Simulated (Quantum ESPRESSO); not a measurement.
# LiBr (Fm-3m) in Quantum ESPRESSO: further runs

Runs on LiBr. Level: LDA. Tasks: single point, equation of state.

Program: Quantum ESPRESSO 7.5. These are calculated values, not measurements. Logs are shortened: lines on timing, memory, paths and dates and some standing lists are left out, and cuts for length are marked.

**1. The structure**

Symmetry: Fm-3m, No. 225, cubic system. The conventional cell has a = 5.501 Å, b = 5.501 Å, c = 5.501 Å, α = 90.00°, β = 90.00°, γ = 90.00°. Br (site symmetry m-3m) has 6 Li at 2.75 Å as nearest neighbours. Around Li (site symmetry m-3m) lie 6 Br at 2.75 Å.

**2. Single point, LDA, 19.56 Å³/atom**

The input, pw.in:

```
&CONTROL
  calculation = 'scf'
  prefix = 'pwscf'
  outdir = './tmp'
  pseudo_dir = './pseudo'
  tstress = .true.
  disk_io = 'nowf'
/
&SYSTEM
  ibrav = 0
  nat = 2
  ntyp = 2
  ecutwfc = 45
  ecutrho = 360
  nbnd = 10
  occupations = 'smearing'
  smearing = 'fd'
  degauss = 0.00367493
/
&ELECTRONS
  conv_thr = 4d-10
  electron_maxstep = 120
  mixing_beta = 0.5
/
ATOMIC_SPECIES
Br    79.9040 br_lda_v1.4.uspp.F.UPF
Li     6.9400 li_lda_v1.4.uspp.F.UPF
CELL_PARAMETERS angstrom
   0.0000000000    2.6944985299    2.6944985299
   2.6944985299    0.0000000000    2.6944985299
   2.6944985299    2.6944985299    0.0000000000
ATOMIC_POSITIONS crystal
Br     0.5000000000    0.5000000000    0.5000000000
Li     0.0000000000    0.0000000000    0.0000000000
K_POINTS automatic
8 8 8 0 0 0
```

Potentials or basis: GBRV 1.5 LDA.

On the command line:

```bash
$ OMP_NUM_THREADS=1 mpirun -n 2 pw.x -nk 2 -in pw.in > pw.out
```

pw.out:

```text
This program is part of the open-source Quantum ESPRESSO suite
     for quantum simulation of materials; please cite
[... 13 lines left out ...]
     --------------------
     sticks:   dense  smooth     PW     G-vecs:    dense   smooth      PW
     Sum        1285     649    199                30467    10849    1893

     Using Slab Decomposition

     bravais-lattice index     =            0
     lattice parameter (alat)  =       7.2010  a.u.
     unit-cell volume          =     264.0344 (a.u.)^3
     number of atoms/cell      =            2
     number of atomic types    =            2
     number of electrons       =        10.00
     number of Kohn-Sham states=           10
     kinetic-energy cutoff     =      45.0000  Ry
     charge density cutoff     =     360.0000  Ry
     scf convergence threshold =      4.0E-10
     mixing beta               =       0.5000
     number of iterations used =            8  plain     mixing
     Exchange-correlation=  SLA  PZ   NOGX NOGC
                           (   1   1   0   0   0   0   0)

     celldm(1)=   7.200984  celldm(2)=   0.000000  celldm(3)=   0.000000
     celldm(4)=   0.000000  celldm(5)=   0.000000  celldm(6)=   0.000000

     crystal axes: (cart. coord. in units of alat)
               a(1) = (   0.000000   0.707107   0.707107 )
               a(2) = (   0.707107   0.000000   0.707107 )
               a(3) = (   0.707107   0.707107   0.000000 )

     reciprocal axes: (cart. coord. in units 2 pi/alat)
               b(1) = ( -0.707107  0.707107  0.707107 )
               b(2) = (  0.707107 -0.707107  0.707107 )
               b(3) = (  0.707107  0.707107 -0.707107 )

     PseudoPot. # 1 for Br read from file:
     br_lda_v1.4.uspp.F.UPF
     Pseudo is Ultrasoft + core correction, Zval =  7.0
     Generated by new atomic code, or converted to UPF format
     Using radial grid of  879 points,  6 beta functions with:
                l(1) =   0
                l(2) =   0
                l(3) =   1
                l(4) =   1
                l(5) =   2
                l(6) =   2
     Q(r) pseudized with  8 coefficients,  rinner =    1.100   1.100   1.100
                                                       1.100   1.100

     PseudoPot. # 2 for Li read from file:
     li_lda_v1.4.uspp.F.UPF
     Pseudo is Ultrasoft, Zval =  3.0
     Generated by new atomic code, or converted to UPF format
     Using radial grid of  751 points,  5 beta functions with:
                l(1) =   0
                l(2) =   0
                l(3) =   0
                l(4) =   1
                l(5) =   1
     Q(r) pseudized with 10 coefficients,  rinner =    1.150   1.150   1.150

     atomic species   valence    mass     pseudopotential
     Br                7.00    79.90400     Br( 1.00)
     Li                3.00     6.94000     Li( 1.00)

     48 Sym. Ops., with inversion, found

   Cartesian axes

     site n.     atom                  positions (alat units)
         1        Br     tau(   1) = (   0.7071068   0.7071068   0.7071068  )
         2        Li     tau(   2) = (   0.0000000   0.0000000   0.0000000  )

     number of k points=    29  Fermi-Dirac smearing, width (Ry)=  0.0037
                       cart. coord. in units 2pi/alat
        k(    1) = (   0.0000000   0.0000000   0.0000000), wk =   0.0039062
        k(    2) = (   0.0883883   0.0883883  -0.0883883), wk =   0.0312500
        k(    3) = (   0.1767767   0.1767767  -0.1767767), wk =   0.0312500
        k(    4) = (   0.2651650   0.2651650  -0.2651650), wk =   0.0312500
        k(    5) = (  -0.3535534  -0.3535534   0.3535534), wk =   0.0156250
        k(    6) = (   0.1767767   0.0000000   0.0000000), wk =   0.0234375
[... 21 lines left out ...]
        k(   28) = (  -0.7071068   0.1767767  -0.0000000), wk =   0.0468750
        k(   29) = (  -0.7071068   0.3535534   0.0000000), wk =   0.0234375

     Dense  grid:    30467 G-vectors     FFT dimensions: (  45,  45,  45)

     Smooth grid:    10849 G-vectors     FFT dimensions: (  32,  32,  32)

     Initial potential from superposition of free atoms

     starting charge       9.5492, renormalised to      10.0000
     Starting wfcs are    9 randomized atomic wfcs +    1 random wfcs

     Self-consistent Calculation

     iteration #  1     ecut=    45.00 Ry     beta= 0.50
     Davidson diagonalization with overlap
     ethr =  1.00E-02,  avg # of iterations =  6.0

     Threshold (ethr) on eigenvalues was too large:
     Diagonalizing with lowered threshold

     Davidson diagonalization with overlap
     ethr =  1.83E-04,  avg # of iterations =  3.3

     total energy              =     -61.08828440 Ry
     estimated scf accuracy    <       0.01973395 Ry
[... 43 lines left out ...]
     iteration #  8     ecut=    45.00 Ry     beta= 0.50
     Davidson diagonalization with overlap
     ethr =  1.38E-10,  avg # of iterations =  2.0

     End of self-consistent calculation

          k = 0.0000 0.0000 0.0000 (  1363 PWs)   bands (ev):

   -40.9235 -11.4203   2.2946   2.2946   2.2946   7.2187  12.7225  14.5316
    14.5316  14.5316

          k = 0.0884 0.0884-0.0884 (  1357 PWs)   bands (ev):
[... 16 lines left out ...]
   -40.9218 -10.8709  -0.9085   2.0030   2.0030   7.6760  10.2079  10.2079
    14.4595  16.4069

          k = 0.1768 0.0000 0.0000 (  1355 PWs)   bands (ev):

   -40.9231 -11.3224   1.6966   2.0720   2.0720   8.0743  11.6699  12.0176
    12.8144  12.8144

          k = 0.2652 0.0884-0.0884 (  1346 PWs)   bands (ev):
[... 21 lines left out ...]
   -40.9222 -11.0404   0.0783   1.4824   2.1793   8.6521  10.8695  11.0883
    12.0893  14.4394

          k = 0.0000-0.1768 0.1768 (  1365 PWs)   bands (ev):

   -40.9229 -11.2358   1.0330   1.8133   2.2923   8.3993  11.3765  11.7511
    12.1075  13.3309

          k = 0.3536 0.0000 0.0000 (  1331 PWs)   bands (ev):

   -40.9223 -11.0659   0.5145   1.5893   1.5893   9.5278  10.2990  10.5848
    13.3648  13.3648

          k = 0.4419 0.0884-0.0884 (  1345 PWs)   bands (ev):
[... 11 lines left out ...]
   -40.9214 -10.7486  -0.4555   0.4057   1.6664   8.9111  11.1223  11.3584
    12.8441  15.4910

          k = 0.0000-0.3536 0.3536 (  1340 PWs)   bands (ev):

   -40.9218 -10.8693  -0.1426   0.6079   1.9691   9.0585  10.9252  11.4551
    11.7907  15.1281

          k = 0.5303-0.0000 0.0000 (  1359 PWs)   bands (ev):

   -40.9215 -10.7743  -0.5311   1.1659   1.1659   8.7687   9.4106  12.7228
    14.2907  14.2907

          k =-0.0884-0.6187 0.6187 (  1343 PWs)   bands (ev):

   -40.9213 -10.6765  -0.7528   0.7978   1.1269   8.6891   9.6800  13.2288
    13.8118  14.8287

          k = 0.0000-0.5303 0.5303 (  1350 PWs)   bands (ev):

   -40.9212 -10.6661  -0.5181   0.2145   1.3188   8.7772  11.0112  12.5892
    13.0148  14.4067

          k =-0.7071 0.0000 0.0000 (  1362 PWs)   bands (ev):

   -40.9212 -10.6404  -0.9503   1.0042   1.0042   8.4593   9.1088  14.1645
    14.8630  14.8630

          k = 0.3536 0.1768 0.0000 (  1343 PWs)   bands (ev):

   -40.9222 -11.0107   0.2022   1.2652   1.8955   9.5078  10.3201  10.7517
    12.5470  13.8561

          k =-0.2652-0.4419 0.6187 (  1346 PWs)   bands (ev):
[... 16 lines left out ...]
   -40.9213 -10.6807  -0.4449   0.2737   1.2184   9.4073  10.9499  11.5043
    12.8303  15.2851

          k = 0.0000-0.3536 0.5303 (  1342 PWs)   bands (ev):

   -40.9214 -10.7152  -0.2150   0.0666   1.4234   9.5971  10.6646  11.7232
    12.4928  15.8821

          k =-0.7071 0.1768-0.0000 (  1350 PWs)   bands (ev):

   -40.9212 -10.6438  -0.7321   0.6179   1.0096   8.9931   9.9153  12.9451
    13.4635  15.2340

          k =-0.7071 0.3536 0.0000 (  1348 PWs)   bands (ev):

   -40.9212 -10.6472  -0.1338  -0.1338   1.0149  10.3827  10.7402  11.7391
    11.7391  16.4286

     the Fermi energy is     5.9876 ev

!    total energy              =     -61.08757413 Ry
     estimated scf accuracy    <          1.8E-10 Ry
     smearing contrib. (-TS)   =      -0.00000000 Ry
     internal energy E=F+TS    =     -61.08757413 Ry

     The total energy is F=E-TS. E is the sum of the following terms:
     one-electron contribution =      -7.67128192 Ry
     hartree contribution      =       6.31769691 Ry
     xc contribution           =     -29.12724420 Ry
     ewald contribution        =     -30.60674492 Ry

     convergence has been achieved in   8 iterations

     Computing stress (Cartesian axis) and pressure

          total   stress  (Ry/bohr**3)                   (kbar)     P=      -13.53
  -0.00009200   0.00000000   0.00000000          -13.53        0.00        0.00
   0.00000000  -0.00009200   0.00000000            0.00      -13.53        0.00
   0.00000000   0.00000000  -0.00009200            0.00        0.00      -13.53

=------------------------------------------------------------------------------=
   JOB DONE.
=------------------------------------------------------------------------------=
```

It took 6.3 s on 2 MPI ranks of Intel Xeon Platinum 8259CL at 2.50GHz (Skylake/Cascade Lake), shared host; peak memory 0.24 GiB.

What came out:

- Free energy: -831.1388 eV
- Pressure: -1.4 GPa
- Band gap on the k mesh: 4.92 eV, direct

**3. Single point, LDA, 19.98 Å³/atom**

pw.in: that of step 2 with these lines changed.

```diff
@@ -28,5 +28,5 @@
 CELL_PARAMETERS angstrom
-   0.0000000000    2.6944985299    2.6944985299
-   2.6944985299    0.0000000000    2.6944985299
-   2.6944985299    2.6944985299    0.0000000000
+   0.0000000000    2.7134744969    2.7134744969
+   2.7134744969    0.0000000000    2.7134744969
+   2.7134744969    2.7134744969    0.0000000000
 ATOMIC_POSITIONS crystal
```

Potentials or basis: GBRV 1.5 LDA.

On the command line:

```bash
$ OMP_NUM_THREADS=1 mpirun -n 2 pw.x -nk 2 -in pw.in > pw.out
```

Run time: 6.8 s. Hardware: 2 MPI ranks of Intel Xeon Platinum 8259CL at 2.50GHz (Skylake/Cascade Lake), shared host; peak memory 0.24 GiB.

It converged, with:

```
Free energy            : -831.1305 eV
Pressure               : -1.9 GPa
Band gap on the k mesh : 4.82 eV, direct
```

**4. Single point, LDA, 20.40 Å³/atom**

pw.in: that of step 3 with these lines changed.

```diff
@@ -28,5 +28,5 @@
 CELL_PARAMETERS angstrom
-   0.0000000000    2.7134744969    2.7134744969
-   2.7134744969    0.0000000000    2.7134744969
-   2.7134744969    2.7134744969    0.0000000000
+   0.0000000000    2.7321887055    2.7321887055
+   2.7321887055    0.0000000000    2.7321887055
+   2.7321887055    2.7321887055    0.0000000000
 ATOMIC_POSITIONS crystal
```

On the command line:

```bash
$ OMP_NUM_THREADS=1 mpirun -n 2 pw.x -nk 2 -in pw.in > pw.out
```

Run time: 6.9 s. Hardware: 2 MPI ranks of Intel Xeon Platinum 8259CL at 2.50GHz (Skylake/Cascade Lake), shared host; peak memory 0.24 GiB.

Results (log left out):

| Item | Value |
| --- | --- |
| Free energy | -831.1194 eV |
| Pressure | -2.4 GPa |
| Band gap on the k mesh | 4.73 eV, direct |

**5. Single point, LDA, 20.81 Å³/atom**

pw.in: that of step 4 with these lines changed.

```diff
@@ -28,5 +28,5 @@
 CELL_PARAMETERS angstrom
-   0.0000000000    2.7321887055    2.7321887055
-   2.7321887055    0.0000000000    2.7321887055
-   2.7321887055    2.7321887055    0.0000000000
+   0.0000000000    2.7506500000    2.7506500000
+   2.7506500000    0.0000000000    2.7506500000
+   2.7506500000    2.7506500000    0.0000000000
 ATOMIC_POSITIONS crystal
```

On the command line:

```bash
$ OMP_NUM_THREADS=1 mpirun -n 2 pw.x -nk 2 -in pw.in > pw.out
```

It took 6.8 s on 2 MPI ranks of Intel Xeon Platinum 8259CL at 2.50GHz (Skylake/Cascade Lake), shared host; peak memory 0.24 GiB.

Results (log left out):

```yaml
Free_energy: -831.1060 eV
Pressure: -2.8 GPa
Band_gap_on_the_k_mesh: 4.64 eV, direct
```

**6. Single point, LDA, 21.23 Å³/atom**

pw.in: that of step 5 with these lines changed.

```diff
@@ -28,5 +28,5 @@
 CELL_PARAMETERS angstrom
-   0.0000000000    2.7506500000    2.7506500000
-   2.7506500000    0.0000000000    2.7506500000
-   2.7506500000    2.7506500000    0.0000000000
+   0.0000000000    2.7688667561    2.7688667561
+   2.7688667561    0.0000000000    2.7688667561
+   2.7688667561    2.7688667561    0.0000000000
 ATOMIC_POSITIONS crystal
```

Potentials or basis: GBRV 1.5 LDA.

On the command line:

```bash
$ OMP_NUM_THREADS=1 mpirun -n 2 pw.x -nk 2 -in pw.in > pw.out
```

It took 7.1 s on 2 MPI ranks of Intel Xeon Platinum 8259CL at 2.50GHz (Skylake/Cascade Lake), shared host; peak memory 0.24 GiB.

It converged, with:

```yaml
Free_energy: -831.0906 eV
Pressure: -3.2 GPa
Band_gap_on_the_k_mesh: 4.56 eV, direct
```

**7. Single point, LDA, 21.64 Å³/atom**

pw.in: that of step 6 with these lines changed.

```diff
@@ -28,5 +28,5 @@
 CELL_PARAMETERS angstrom
-   0.0000000000    2.7688667561    2.7688667561
-   2.7688667561    0.0000000000    2.7688667561
-   2.7688667561    2.7688667561    0.0000000000
+   0.0000000000    2.7868469141    2.7868469141
+   2.7868469141    0.0000000000    2.7868469141
+   2.7868469141    2.7868469141    0.0000000000
 ATOMIC_POSITIONS crystal
```

On the command line:

```bash
$ OMP_NUM_THREADS=1 mpirun -n 2 pw.x -nk 2 -in pw.in > pw.out
```

Run time: 7.3 s. Hardware: 2 MPI ranks of Intel Xeon Platinum 8259CL at 2.50GHz (Skylake/Cascade Lake), shared host; peak memory 0.24 GiB.

It converged, with:

| Item | Value |
| --- | --- |
| Free energy | -831.0732 eV |
| Pressure | -3.5 GPa |
| Band gap on the k mesh | 4.48 eV, direct |

**8. Single point, LDA, 22.06 Å³/atom**

pw.in: that of step 7 with these lines changed.

```diff
@@ -28,5 +28,5 @@
 CELL_PARAMETERS angstrom
-   0.0000000000    2.7868469141    2.7868469141
-   2.7868469141    0.0000000000    2.7868469141
-   2.7868469141    2.7868469141    0.0000000000
+   0.0000000000    2.8045980100    2.8045980100
+   2.8045980100    0.0000000000    2.8045980100
+   2.8045980100    2.8045980100    0.0000000000
 ATOMIC_POSITIONS crystal
```

On the command line:

```bash
$ OMP_NUM_THREADS=1 mpirun -n 2 pw.x -nk 2 -in pw.in > pw.out
```

Run time: 13 s. Hardware: 2 MPI ranks of Intel Xeon Platinum 8259CL at 2.50GHz (Skylake/Cascade Lake), shared host; peak memory 0.26 GiB.

The run converged. Its results:

```yaml
Free_energy: -831.0542 eV
Pressure: -3.8 GPa
Band_gap_on_the_k_mesh: 4.40 eV, direct
```

**9. Equation of state, LDA**

Potentials or basis: GBRV 1.5 LDA.

This step only gathers the single runs of the series.

Results:

```
Equilibrium volume : 18.73 Å³/atom (rough: see the caveat)
Bulk modulus       : 33 GPa (rough)
```

Energy against volume, from the lowest point:
```tsv
volume (Å³/atom)	energy (meV/atom)
19.563	0.00
19.979	4.16
20.395	9.68
20.812	16.38
21.228	24.10
21.644	32.81
22.060	42.29
```

Caveat: the minimum lies near or beyond the end of the volumes run.
